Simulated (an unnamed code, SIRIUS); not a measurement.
## LuAs: energy against volume and a worked fit

```xyz
2
Lattice="0.0000 2.8382 2.8382 2.8382 0.0000 2.8382 2.8382 2.8382 0.0000" Properties=species:S:1:pos:R:3 pbc="T T T"
Lu    2.8382    2.8382    2.8382
As    0.0000    0.0000    0.0000
```

The cell is a database's computed one, not the measured one.

The cell was scaled at fixed shape and fractions and run with SIRIUS, all-electron FP-LAPW, apw+lo standard; PBEsol, k mesh 8 × 8 × 8 on the cell of 2 atoms, fermi-dirac occupations of 0.05 eV, no spin polarisation, no spin-orbit coupling. Energies are those that the program minimises, any entropy of the smearing included. For a metal such a mesh isn't converged to the digits shown.

```csv
V (Å³/atom),energy over the lowest row (meV/atom)
21.4908,4.21
21.9481,0.00
22.4053,1.00
22.8626,?
23.3198,17.36
23.7771,31.32
24.2343,48.73
```

**Question.** Fit the third-order Birch-Murnaghan form, give V0, B0 and B′, and predict the energy left open.

**Answer.** With y = (V0/V)^(2/3), E = E0 + (9 V0 B0/16) [(y - 1)³ B′ + (y - 1)² (6 - 4y)]. Least squares through the rows shown give V0 = 22.0731 Å³/atom, E0 = -0.27 meV, B0 = 89.11 GPa (1 eV/Å³ = 160.218 GPa) and B′ = 4.88, with a largest miss of 0.08 meV, so B0 and B′ are loose. At V = 22.8626 the form with these constants gives 7.06 meV; the run gave 7.12 meV an atom. Other set-ups at this level, from all their volumes (Å³/atom, GPa): unnamed code, all-electron LAPW, scalar-relativistic: V0 22.084, B0 86.6.

Wall-clock with 2 atoms in the input: PBEsol equation of state in the unnamed code, 1.7 min on one thread of Arm Neoverse V1. Time covers all that its run computed. The hosts were shared with other jobs. The unnamed code was a development build.
